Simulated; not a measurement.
WO3:

```
W O
1.0
     3.80620    0.00000    0.00000
     0.00000    3.80620    0.00000
     0.00000    0.00000    3.80620
W O
1 3
Direct
  0.00000 0.00000 0.00000
  0.50000 0.00000 0.00000
  0.00000 0.50000 0.00000
  0.00000 0.00000 0.50000
```

The cell comes from a database or a generator and needn't be the stable form of this composition.

Base run:

- Program: an electronic-structure code
- Functional: r2SCANh
- Potentials or basis: built-in PAW
- Cutoff: 500 eV (not typed: the program's choice for these potentials)
- k mesh: 4 × 4 × 4
- Occupations: fermi-dirac, width 0.05 eV
- Spin: no spin polarisation

Its results: band gap on the k mesh 1.56 eV, indirect (least direct gap 2.65 eV); pressure -4.5 GPa.

Question: After a change of settings the same cell gave: band gap on the k mesh 1.66 eV, indirect (least direct gap 2.76 eV); pressure -4.8 GPa. Which change was it?
A. functional from r2SCANh to B3LYP; cutoff from 500 eV (not typed: the program's choice for these potentials) to 420 eV (not typed: the program's choice for these potentials)
B. functional from r2SCANh to HSEsol; cutoff from 500 eV (not typed: the program's choice for these potentials) to 420 eV (not typed: the program's choice for these potentials)
C. functional from r2SCANh to HSE03; cutoff from 500 eV (not typed: the program's choice for these potentials) to 420 eV (not typed: the program's choice for these potentials)
D. functional from r2SCANh to HSE06; cutoff from 500 eV (not typed: the program's choice for these potentials) to 420 eV (not typed: the program's choice for these potentials)

Answer: D.

Caveats: spin-orbit coupling is left out, which moves the levels of the heavy elements; the PAW data sets come from PBE, with cores solved anew for the run's functional, which leaves a small shift of forces and pressure; the thresholds are loose for stress.

Wall times with 4 atoms in the input: r2SCANh band structure, 24 s; HSE03 band structure, 50 s; HSEsol band structure, 54 s; B3LYP band structure, 66 s; HSE06 band structure, 71 s. They ran on one NVIDIA H100 GPU, with 2 threads of AMD EPYC 7R13 (Zen 3). The times give a sense of scale, and aren't a controlled comparison. The hosts were shared, so the times are rough. The program was a development build.
